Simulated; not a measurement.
## Cu₂O under strain

Computed with an electronic-structure code, DFT PBEsol, scalar-relativistic, plane waves, PAW. Settings: 420 eV cutoff, 8×8×8 k-mesh, Gaussian smearing of 0.02 eV, no spin polarisation.

The relaxed crystal:

```xyz
6
Lattice="4.2224 0.0000 0.0000 0.0000 4.2224 0.0000 0.0000 0.0000 4.2224" Properties=species:S:1:pos:R:3 pbc="T T T"
Cu    1.0556    1.0556    1.0556
Cu    1.0556    3.1668    3.1668
Cu    3.1668    3.1668    1.0556
Cu    3.1668    1.0556    3.1668
O     0.0000    0.0000    0.0000
O     2.1112    2.1112    2.1112
```

Deformation: c alone is stretched, the rest of the cell is held and the atoms relax, all within the symmetry that the strain leaves. Energies are extrapolated to zero smearing. Gaps are Kohn–Sham gaps over the whole zone.

```tsv
strain (%)	ΔE (meV/atom)	a (Å)	b (Å)	c (Å)	gap (eV)
-3.0	5.2	4.222	4.222	4.096	0.58
-2.0	2.3	4.222	4.222	4.138	0.58
-1.0	0.6	4.222	4.222	4.180	0.57
+0.0	0.0	4.222	4.222	4.222	0.56
+1.0	0.6	4.222	4.222	4.265	0.53
+2.0	2.2	4.222	4.222	4.307	0.50
+3.0	4.9	4.222	4.222	4.349	0.46
```

**Question.** What stiffness (1/V) d²E/dε² at zero strain does a cubic fit over all points give?

**Answer.** A cubic fit gives (1/V) d²E/dε² = 143 GPa at zero strain (the elastic constant along c at held a and b).

**Question.** How fast does the gap move with strain on either side?

**Answer.** -7 meV per percent on the compressed side and -32 meV per percent on the stretched side; it is direct at -1.0 %, direct at zero and direct at +1.0 %.

Cost: 14 of the runs behind this (inputs of 6 atoms) took 10 to 26 s of wall time each (median 24 s), on one thread of Arm Neoverse V1 or Arm Neoverse V2. Launch command: `dft run input.yaml --threads 1 --pin off --max-ram 2560MiB --backend cpu --events-out ev --progress --plain --runs-dir out`. The hosts were shared with other jobs. The program was a development build.
